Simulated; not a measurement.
# Te2Pd (Merenskyite) (P-3m1): notebook

The runs below take Te2Pd (Merenskyite) through single point, with PBE, LDA.

All numbers are computed with an electronic-structure code; they aren't measurements. Logs are shortened: lines on timing, memory, paths and dates and some standing lists are left out, and cuts for length are marked.

**1. Starting point**

The structure is trigonal, space group P-3m1 (No. 164). Conventional cell: a = 4.037 Å, b = 4.037 Å, c = 5.126 Å, α = 90.00°, β = 90.00°, γ = 120.00°. Around Te (site symmetry 3m) lie 3 Pd at 2.66 Å. Pd (site symmetry -3m) is surrounded by 6 Te at 2.66 Å.

**2. Single point, PBE**

Contents of input.yaml:

```yaml
crystal:
  lattice:
    - [4.0365, 0.0, 0.0]
    - [-2.01825, 3.4957115424, 0.0]
    - [0.0, 0.0, 5.1262]
  atoms:
    - { symbol: Te, position: [0.6666666667, 0.3333333333, 0.75] }
    - { symbol: Te, position: [0.3333333333, 0.6666666667, 0.25] }
    - { symbol: Pd, position: [0.0, 0.0, 0.0] }
hamiltonian:
  xc: pbe
  pseudopotentials: { kind: paw }
kpoints:
  mp_grid: { grid: [8, 8, 5] }
scf:
  occupations: { method: gaussian, width: 0.026 }
output:
  forces: true
  stress: true
  eigenvalues: true
  write_density: true
  write_potential: true
  elf: true
  volumetric_format: npy
```

Potentials or basis: built-in PAW.

On the command line:

```console
$ dft run input.yaml --threads 2 --pin off --max-ram 5632MiB --backend cpu --events-out ev --progress --plain --runs-dir out
```

What it wrote:

```text
Warning: RAYON_NUM_THREADS=2 ignored (pool sized by the plan → 2); use --threads N
Engine: dft, x86_64-unknown-linux-gnu
Pseudopotentials: kind: paw
Pseudopotential: Te, paw, valence charge 16, recommended cutoff 420 eV (normal), Te.paw
Pseudopotential: Pd, paw, valence charge 18, recommended cutoff 420 eV (normal), Pd.paw
Functional definition: PBE
  parameter kappa = 0.804
  parameter beta = 0.06672455060314922
  exchange = pbe_x(kappa = kappa, mu = beta*pi^2/3)
  correlation = pbe_c(beta = beta)
Crystal: 3 atoms, lattice volume = 72.333 Å³
Basis set: ecut = 420 eV, 1409 PW (Γ), exchange–correlation on 54×54×72 points (8 copies of the dense FFT grid, shifted against one another)
Bands: 30, of which v1, the nominal top of the filled ones, is band 25 counted from 1 (24 counted from 0)
Symmetry: 12 space group operations
Space group: P-3m1 (ITA 164), of the structure as read, at distance tolerance 4.2e-5 Å
k-points: 40 of 320
Non-local potential: Te, projectors of the file, l = 0: 2, l = 1: 2, l = 2: 2, l = 3: 2
Non-local potential: Pd, projectors of the file, l = 0: 2, l = 1: 2, l = 2: 2, l = 3: 1
PAW form: soft (Blöchl's): semilocal exchange-correlation on the pseudo side does not see the compensation charge
PAW one-centre angular grid: Te, 590 points (default); XC on 64 Gauss nodes
PAW one-centre angular grid: Pd, 590 points (default); XC on 64 Gauss nodes
Initial density: superposition of atomic densities (neutral atoms: chi_scale 0, normalization atom), corrected by the library's trained network
Initial wavefunctions: pseudopotential atomic-orbital guess
Functional: x = pbe(κ = 0.804, μ = 0.2195149727645171), c = pbe(β = 0.06672455060314922)
SCF iter   1: F=—  HF=-20933.618710 eV  |F-HF|=—  |Δ(HF+E_count)|=         —  Δρ=2.56e-3  dr2=7.07e-3  ethr=1.77e-3  ⟨swp⟩=6.8  Hψ=5350  notcnv=0
preconditioner: auto → LDOS  [metal: Δε(μ)=0.005 eV  Ē_g=8.989 eV  σ=0.026 eV  W_gap=0.10  n_scr=22 (ndim 8)  ℏωp=20.5 eV  f_vac=0.014  D(μ)=2.63/eV (n_scr^D=22)  β→1.0]
SCF iter   2: F=—  HF=-20933.619231 eV  |F-HF|=—  |Δ(HF+E_count)|=   5.21e-4  Δρ=8.17e-4  dr2=5.06e-4  ethr=1.41e-5  ⟨swp⟩=2.0  Hψ=2124  notcnv=0  defer=36
SCF iter   3: F=—  HF=-20933.619356 eV  |F-HF|=—  |Δ(HF+E_count)|=   1.25e-4  Δρ=4.77e-4  dr2=2.01e-4  ethr=1.01e-6  ⟨swp⟩=3.0  Hψ=2256  notcnv=0  defer=36
SCF iter   4: F=—  HF=-20933.619318 eV  |F-HF|=—  |Δ(HF+E_count)|=   3.78e-5  Δρ=8.87e-5  dr2=4.45e-6  ethr=4.02e-7  ⟨swp⟩=3.0  Hψ=2165  notcnv=0  defer=36
SCF iter   5: F=—  HF=-20933.619318 eV  |F-HF|=—  |Δ(HF+E_count)|=   6.12e-8  Δρ=3.63e-5  dr2=1.08e-6  ethr=8.89e-9  ⟨swp⟩=2.0  Hψ=2002  notcnv=0  defer=36
SCF iter   6: F=-20933.619318 eV  HF=-20933.619318 eV  |F-HF|=9.55e-9  |Δ(HF+E_count)|=   8.56e-8  Δρ=8.91e-6  dr2=5.06e-8  ethr=2.00e-10  ⟨swp⟩=11.3  Hψ=9165  notcnv=0
SCF 1 converged in 6 iterations: F = -20933.619318 eV  dr2 = 5.06e-8
SCF converged after 6 iterations
Free energy (F): -20933.619318 eV
Harris-Foulkes:  -20933.619318 eV  (|F-HF|=9.55e-9)
Internal energy: -20933.618445 eV  (E = F + TS)
E sigma→0 (E₀):  -20933.618881 eV
Entropy (-TS):   -0.000873 eV (-0.291 meV/atom)
Fermi energy:    13.182990 eV
--- Per-component energies (eV) ---
  E_band       = -680.117128
  E_kinetic    = 878.245624
  E_local      = -4850.768833  (includes V_loc(G=0)·N_el)
  E_nonlocal   = -404.183745
  E_hartree    = 2604.379569
  E_xc         = -419.296114
  E_vxc        = -422.737151  (∫ρ·V_xc dr)
  E_paw        = -13075.013700  (= ΣΔE_a)
  E_vpaw       = -1089.440835  (= ΣTr[D̂ρ^β])
  E_aug_tail   = -0.000127  (compensation charges beyond the density's cutoff)
  E_ewald      = -5666.981118
  E_smearing   = -0.000873  (= −TS)
  E_closure    = 0.000000  (closes the sum)
  Σ components = -20933.619318   (vs F -20933.619318, Δ=0.00e0)
--- Forces (eV/Å), atoms counted from 1 ---
  atom   1  Te    -0.00000000     0.00000000    -0.94122871
  atom   2  Te     0.00000000    -0.00000000     0.94122871
  atom   3  Pd    -0.00000000    -0.00000000     0.00000000
  max |Σ_I F_I| component: 5.26e-30 eV/Å
--- Stress (GPa, compression-positive) ---
        7.308654      -0.000000       0.000000
        0.000000       7.308654       0.000000
        0.000000       0.000000       6.072901
  P = ⅓ Tr σ = 6.8967 GPa (68.967 kbar)
--- Band table (eV; the first three rows and the last of 40) ---
  k-point 0: bands = ["-72.2579", "-38.0408", "-38.0408", "-37.9092", "-24.2478", "-24.2478", "-24.2437", "-24.2386", "-24.2228", "-24.2228", "-24.2110", "-24.2110", "-24.2083", "-24.2083", "-0.5661", "2.8511", "6.8948", "7.6787", "7.6787", "9.4672", "9.4672", "10.7404", "12.9479", "12.9479", "13.9923", "13.9923", "14.9194", "16.1480", "18.4008", "19.4643"]
  k-point 1: bands = ["-72.2579", "-38.0408", "-38.0408", "-37.9092", "-24.2459", "-24.2459", "-24.2432", "-24.2390", "-24.2262", "-24.2262", "-24.2109", "-24.2109", "-24.2068", "-24.2068", "-0.3805", "2.2800", "7.5931", "7.7075", "7.7075", "9.4563", "9.4563", "10.8052", "12.6631", "12.6631", "14.0849", "14.3821", "14.3821", "16.4776", "18.8843", "19.1117"]
  k-point 2: bands = ["-72.2579", "-38.0408", "-38.0408", "-37.9093", "-24.2419", "-24.2406", "-24.2406", "-24.2402", "-24.2333", "-24.2333", "-24.2109", "-24.2109", "-24.2051", "-24.2051", "0.1112", "1.3236", "7.7556", "7.7556", "8.6968", "9.4405", "9.4405", "11.0993", "12.3480", "12.3480", "12.6302", "14.9155", "14.9155", "17.4233", "18.6136", "18.6136"]
  k-point 39: bands = ["-72.2578", "-38.0431", "-38.0424", "-37.9090", "-24.2452", "-24.2450", "-24.2413", "-24.2317", "-24.2301", "-24.2296", "-24.2095", "-24.2081", "-24.2078", "-24.2051", "1.5948", "1.7116", "7.1379", "7.4386", "8.3473", "8.9645", "9.3077", "9.6420", "9.8302", "10.4379", "10.7443", "14.9243", "15.4615", "19.3987", "19.7449", "20.7907"]
```

It took 8.9 s on 2 threads of Intel Xeon at 2.50GHz (Skylake/Cascade Lake), shared host; peak memory 0.41 GiB.

Results:

```yaml
Free_energy: -20933.6193 eV
Pressure: 6.9 GPa
Largest_force: 0.941 eV/Å
Band_gap_on_the_k_mesh: none (metal or under the smearing width)
```

Forces on the atoms (eV/Å):
```
Te   0.000  0.000 -0.941
Te   0.000  0.000  0.941
Pd   0.000  0.000  0.000
```

Stress tensor (GPa, compression positive):
```
7.31 0.00 0.00
0.00 7.31 0.00
0.00 0.00 6.07
```

Levels at points of the mesh, in eV from the Fermi level:
```tsv
k point	band 23	band 24	band 25	band 26	band 27	band 28
(0.00, 0.00, 0.00)	-0.24	-0.24	0.81	0.81	1.74	2.96
(0.00, -0.50, 0.00)	-3.29	-3.02	-2.54	0.11	2.34	3.71
```

Caveat: the cell's inner coordinates are idealised or old, which leaves forces on the atoms. The run has no spin-orbit coupling, so splittings on Te are missing.

**3. Single point, PBE**

Changes to input.yaml since step 2:

```diff
@@ -15,3 +15,3 @@
 scf:
-  occupations: { method: gaussian, width: 0.026 }
+  occupations: { method: gaussian, width: 0.027 }
 output:
@@ -20,5 +20 @@
   eigenvalues: true
-  write_density: true
-  write_potential: true
-  elf: true
-  volumetric_format: npy
```

Potentials or basis: built-in PAW.

On the command line:

```console
$ dft run input.yaml --threads 2 --pin off --max-ram 5632MiB --backend cpu --events-out ev --progress --plain --runs-dir out
```

What it wrote:

```text
Warning: RAYON_NUM_THREADS=2 ignored (pool sized by the plan → 2); use --threads N
Engine: dft, x86_64-unknown-linux-gnu
Pseudopotentials: kind: paw
Pseudopotential: Te, paw, valence charge 16, recommended cutoff 420 eV (normal), Te.paw
Pseudopotential: Pd, paw, valence charge 18, recommended cutoff 420 eV (normal), Pd.paw
Functional definition: PBE
  parameter kappa = 0.804
  parameter beta = 0.06672455060314922
  exchange = pbe_x(kappa = kappa, mu = beta*pi^2/3)
  correlation = pbe_c(beta = beta)
Crystal: 3 atoms, lattice volume = 72.333 Å³
Basis set: ecut = 420 eV, 1409 PW (Γ), exchange–correlation on 54×54×72 points (8 copies of the dense FFT grid, shifted against one another)
Bands: 30, of which v1, the nominal top of the filled ones, is band 25 counted from 1 (24 counted from 0)
Symmetry: 12 space group operations
Space group: P-3m1 (ITA 164), of the structure as read, at distance tolerance 4.2e-5 Å
k-points: 40 of 320
Non-local potential: Te, projectors of the file, l = 0: 2, l = 1: 2, l = 2: 2, l = 3: 2
Non-local potential: Pd, projectors of the file, l = 0: 2, l = 1: 2, l = 2: 2, l = 3: 1
PAW form: soft (Blöchl's): semilocal exchange-correlation on the pseudo side does not see the compensation charge
[... 19 lines left out ...]
Entropy (-TS):   -0.000927 eV (-0.309 meV/atom)
Fermi energy:    13.182939 eV
--- Per-component energies (eV) ---
  E_band       = -680.117040
  E_kinetic    = 878.245631
  E_local      = -4850.769046  (includes V_loc(G=0)·N_el)
  E_nonlocal   = -404.183587
  E_hartree    = 2604.379752
  E_xc         = -419.296061
  E_vxc        = -422.737095  (∫ρ·V_xc dr)
  E_paw        = -13075.013869  (= ΣΔE_a)
  E_vpaw       = -1089.441017  (= ΣTr[D̂ρ^β])
  E_aug_tail   = -0.000127  (compensation charges beyond the density's cutoff)
  E_ewald      = -5666.981118
  E_smearing   = -0.000927  (= −TS)
  E_closure    = 0.000000  (closes the sum)
  Σ components = -20933.619352   (vs F -20933.619352, Δ=0.00e0)
--- Forces (eV/Å), atoms counted from 1 ---
  atom   1  Te    -0.00000000     0.00000000    -0.94114160
  atom   2  Te     0.00000000    -0.00000000     0.94114160
  atom   3  Pd     0.00000000    -0.00000000     0.00000000
  max |Σ_I F_I| component: 2.22e-16 eV/Å
--- Stress (GPa, compression-positive) ---
        7.309129      -0.000000       0.000000
       -0.000000       7.309129       0.000000
        0.000000       0.000000       6.071574
  P = ⅓ Tr σ = 6.8966 GPa (68.966 kbar)
--- Band table (eV; the first three rows and the last of 40) ---
  k-point 0: bands = ["-72.2579", "-38.0408", "-38.0408", "-37.9093", "-24.2478", "-24.2478", "-24.2437", "-24.2386", "-24.2227", "-24.2227", "-24.2110", "-24.2110", "-24.2082", "-24.2082", "-0.5661", "2.8511", "6.8948", "7.6787", "7.6787", "9.4671", "9.4671", "10.7404", "12.9479", "12.9479", "13.9923", "13.9923", "14.9194", "16.1480", "18.4008", "19.4643"]
  k-point 1: bands = ["-72.2579", "-38.0408", "-38.0408", "-37.9093", "-24.2458", "-24.2458", "-24.2431", "-24.2390", "-24.2262", "-24.2262", "-24.2109", "-24.2109", "-24.2068", "-24.2068", "-0.3805", "2.2800", "7.5931", "7.7076", "7.7076", "9.4563", "9.4563", "10.8051", "12.6631", "12.6631", "14.0849", "14.3821", "14.3821", "16.4776", "18.8843", "19.1117"]
  k-point 2: bands = ["-72.2579", "-38.0409", "-38.0409", "-37.9093", "-24.2418", "-24.2406", "-24.2406", "-24.2402", "-24.2333", "-24.2333", "-24.2109", "-24.2109", "-24.2051", "-24.2051", "0.1112", "1.3236", "7.7556", "7.7556", "8.6968", "9.4405", "9.4405", "11.0993", "12.3480", "12.3480", "12.6302", "14.9155", "14.9155", "17.4233", "18.6136", "18.6136"]
  k-point 39: bands = ["-72.2578", "-38.0431", "-38.0424", "-37.9091", "-24.2452", "-24.2450", "-24.2413", "-24.2317", "-24.2301", "-24.2296", "-24.2095", "-24.2081", "-24.2078", "-24.2051", "1.5948", "1.7116", "7.1379", "7.4386", "8.3473", "8.9645", "9.3077", "9.6420", "9.8301", "10.4379", "10.7443", "14.9243", "15.4615", "19.3987", "19.7449", "20.7907"]
```

Run time: 8.5 s. Hardware: 2 threads of Intel Xeon at 2.50GHz (Skylake/Cascade Lake), shared host; peak memory 0.4 GiB.

Results:

| Quantity | Value |
| --- | --- |
| Free energy | -20933.6194 eV |
| Pressure | 6.9 GPa |
| Largest force | 0.941 eV/Å |
| Band gap on the k mesh | none (metal or under the smearing width) |

Forces on the atoms (eV/Å):
```
Te   0.000  0.000 -0.941
Te   0.000  0.000  0.941
Pd   0.000  0.000  0.000
```

Stress tensor (GPa, compression positive):
```
7.31 0.00 0.00
0.00 7.31 0.00
0.00 0.00 6.07
```

Caveat: the cell's inner coordinates are idealised or old, which leaves forces on the atoms. The run has no spin-orbit coupling, so splittings on Te are missing.

**4. Single point, PBE**

Changes to input.yaml since step 3:

```diff
@@ -15,3 +15,3 @@
 scf:
-  occupations: { method: gaussian, width: 0.027 }
+  occupations: { method: gaussian, width: 0.028 }
 output:
@@ -20 +20,5 @@
   eigenvalues: true
+  write_density: true
+  write_potential: true
+  elf: true
+  volumetric_format: npy
```

On the command line:

```console
$ dft run input.yaml --threads 2 --pin off --max-ram 5632MiB --backend cpu --events-out ev --progress --plain --runs-dir out
```

Run time: 11 s. Hardware: 2 threads of Intel Xeon at 2.50GHz (Skylake/Cascade Lake), shared host; peak memory 0.41 GiB.

Results (log left out):

```
Free energy            : -20933.6194 eV
Pressure               : 6.9 GPa
Largest force          : 0.941 eV/Å
Band gap on the k mesh : none (metal or under the smearing width)
```

Forces on the atoms (eV/Å):
```
Te   0.000  0.000 -0.941
Te   0.000  0.000  0.941
Pd   0.000  0.000  0.000
```

Stress tensor (GPa, compression positive):
```
7.31 0.00 0.00
0.00 7.31 0.00
0.00 0.00 6.07
```

Levels at points of the mesh, in eV from the Fermi level:
```csv
k point,band 22,band 23,band 24,band 25,band 26,band 27,band 28,band 29
"(0.00, 0.00, 0.00)",-2.44,-0.24,-0.24,0.81,0.81,1.74,2.97,5.22
"(0.00, -0.50, 0.00)",-3.44,-3.29,-3.02,-2.54,0.11,2.34,3.71,5.86
```

Caveat: the cell's inner coordinates are idealised or old, which leaves forces on the atoms. Spin-orbit coupling is left out, which matters for the levels of Te.

**5. Single point, LDA**

Changes to input.yaml since step 4:

```diff
@@ -10,3 +10,3 @@
 hamiltonian:
-  xc: pbe
+  xc: lda
   pseudopotentials: { kind: paw }
@@ -15,3 +15,3 @@
 scf:
-  occupations: { method: gaussian, width: 0.028 }
+  occupations: { method: gaussian, width: 0.02 }
 output:
```

On the command line:

```console
$ dft run input.yaml --threads 2 --pin off --max-ram 5632MiB --backend cpu --events-out ev --progress --plain --runs-dir out
```

Run time: 6.8 s. Hardware: 2 threads of Intel Xeon at 2.50GHz (Skylake/Cascade Lake), shared host; peak memory 0.4 GiB.

The run converged. Its results:

* Free energy: -20500.0644 eV
* Pressure: 0.3 GPa
* Largest force: 0.561 eV/Å
* Band gap on the k mesh: none (metal or under the smearing width)

Forces in eV/Å, atoms in the order of the input:
```
Te   0.000  0.000 -0.561
Te   0.000  0.000  0.561
Pd   0.000  0.000  0.000
```

Levels at points of the mesh, in eV from the Fermi level:
| k point | band 21 | band 22 | band 23 | band 24 | band 25 | band 26 | band 27 | band 28 | band 29 | band 30 |
| --- | --- | --- | --- | --- | --- | --- | --- | --- | --- | --- |
| (0.00, 0.00, 0.00) | -3.67 | -2.40 | -0.23 | -0.23 | 0.84 | 0.84 | 1.72 | 2.96 | 5.07 | 6.30 |
| (0.00, -0.50, 0.00) | -3.49 | -3.40 | -3.26 | -3.01 | -2.54 | 0.12 | 2.35 | 3.73 | 5.83 | 6.29 |

Caveat: the cell's inner coordinates are idealised or old, which leaves forces on the atoms; the PAW data sets come from PBE, with cores solved anew for the run's functional, which leaves a small shift of forces and pressure. Spin-orbit coupling is left out, which matters for the levels of Te.

**6. Summary**

| level | smearing | gap on the mesh (eV) | pressure (GPa) | largest force (eV/Å) |
| --- | --- | --- | --- | --- |
| PBE | gaussian 0.026 eV | none | 6.9 | 0.94 |
| PBE | gaussian 0.027 eV | none | 6.9 | 0.94 |
| PBE | gaussian 0.028 eV | none | 6.9 | 0.94 |
| LDA | gaussian 0.02 eV | none | 0.3 | 0.56 |

Alike in all rows: task single point; potentials or basis built-in PAW; no spin polarisation; cell as given; k mesh 8 × 8 × 5; cutoff (eV) 420.

Every run on the cell as given and a fine mesh finds a metal. The pressure there spans 0.3 GPa (LDA) to 6.9 GPa (PBE); a positive pressure means that this level wants a larger cell, a negative one a smaller.

Caveats: the cell's inner coordinates are idealised or old, which leaves forces on the atoms; the PAW data sets come from PBE, with cores solved anew for the run's functional, which leaves a small shift of forces and pressure (some runs).

Total energies depend on the potentials used, so only differences within one code and one set of settings carry meaning.
